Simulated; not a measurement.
## Telling polymorphs of V₂O₅ apart by O-17

Computed with an electronic-structure code: DFT, PBE, plane waves and PAW, scalar-relativistic, 420 eV cutoff. Q(O-17) = -25.58 mb, I = 5/2. The cells come from the COD and the Materials Project (computed, not necessarily observed phases), with the atoms as given or relaxed (PBE, cell held). Calculated pressures reach 2 GPa in size and forces 0.5 eV/Å in them. Spin–orbit coupling is left out.

Question: Rank the structures by their largest O-17 |C_Q|, smallest first.
A. Pnma, 28 atoms in the cell run; O sites: (1) 2 V at 1.70–1.93 Å, angle 154°. (2) 1 V at 1.60 Å; also 1 V at 2.47 Å. (3) 2 V at 1.72–1.87 Å, angle 141°. (4) 2 V at 1.72–1.86 Å, angle 136°.
B. Pmmn, 14 atoms in the cell run; O sites: (1) 3 V at 1.88–2.04 Å. (2) 1 V at 1.58 Å. (3) 2 V at 1.78 Å, angle 148°.

Answer: A (2.46 MHz), B (3.70 MHz).

Timing: of two timed runs behind this, the shorter took 53 s of wall time and the longer 64 s, on one thread of Arm Neoverse V1 or Intel Xeon Platinum 8488C (Sapphire Rapids). Shared hosts; development build.
